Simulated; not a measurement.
Starting structure of a cell relaxation (symmetry kept):

```
Fe Co
1.0
     5.72601    0.00000    0.00000
     0.00000    5.72601    0.00000
     0.00000    0.00000    5.72601
Fe Co
15 1
Direct
  0.50000 0.50000 0.50000
  0.50000 0.00000 0.50000
  0.50000 0.50000 0.00000
  0.00000 0.50000 0.50000
  0.50000 0.00000 0.00000
  0.00000 0.00000 0.50000
  0.00000 0.50000 0.00000
  0.24772 0.24772 0.24772
  0.24772 0.75228 0.24772
  0.24772 0.24772 0.75228
  0.75228 0.24772 0.24772
  0.75228 0.75228 0.24772
  0.24772 0.75228 0.75228
  0.75228 0.24772 0.75228
  0.75228 0.75228 0.75228
  0.00000 0.00000 0.00000
```

Level of theory: DFT PBE, scalar-relativistic, plane waves, PAW.

Settings: cutoff 420 eV, Γ-centred mesh 6×6×6 on the computed 16-atom cell, Gaussian smearing of 0.10 eV; collinear spin from starting moments 2.72 2.62 2.62 2.62 2.52 2.52 2.52 2.67 2.67 2.67 2.67 2.67 2.67 2.67 2.67 1.96 μB.

Q: What does it relax to?

A: The volume goes down by 0.31 Å³/atom to 11.42 Å³/atom, and the energy falls by 5.4 meV/atom. The cell ends with a moment of 35.68 μB (only this magnetic start was tried). Final structure:
```cif
data_structure
_symmetry_space_group_name_H-M 'Pm-3m'
_symmetry_Int_Tables_number 221
_cell_length_a 5.6748
_cell_length_b 5.6748
_cell_length_c 5.6748
_cell_angle_alpha 90.000
_cell_angle_beta 90.000
_cell_angle_gamma 90.000
_cell_volume 182.75
loop_
_atom_site_label
_atom_site_type_symbol
_atom_site_symmetry_multiplicity
_atom_site_Wyckoff_symbol
_atom_site_fract_x
_atom_site_fract_y
_atom_site_fract_z
_atom_site_occupancy
Fe1 Fe 1 b 0.50000 0.50000 0.50000 1
Fe2 Fe 3 c 0.50000 0.00000 0.50000 1
Fe3 Fe 3 d 0.50000 0.00000 0.00000 1
Fe4 Fe 8 g 0.24960 0.24960 0.24960 1
Co1 Co 1 a 0.00000 0.00000 0.00000 1
```

Course of the relaxation (steps run on the plane waves of an earlier cell, and the basis is chosen afresh near the end, so energy and pressure can step there; trial steps that raised the energy were taken back; energies are free energies):

```csv
step,E − E_final (meV/atom),largest force component (eV/Å),P (GPa),V (Å³/atom)
1,5.4,0.130,-4.38,11.73
2,0.9,0.062,-1.84,11.55
3,-0.2,0.001,0.07,11.42
4,-0.2,0.000,0.00,11.42
5,0.0,0.000,0.00,11.42
```

Only parallel moments were tried here.

Cost: 1 run of about 23 core-minutes, on Intel Xeon Processor @ 2.50GHz (Skylake/Cascade Lake) (shared hosts).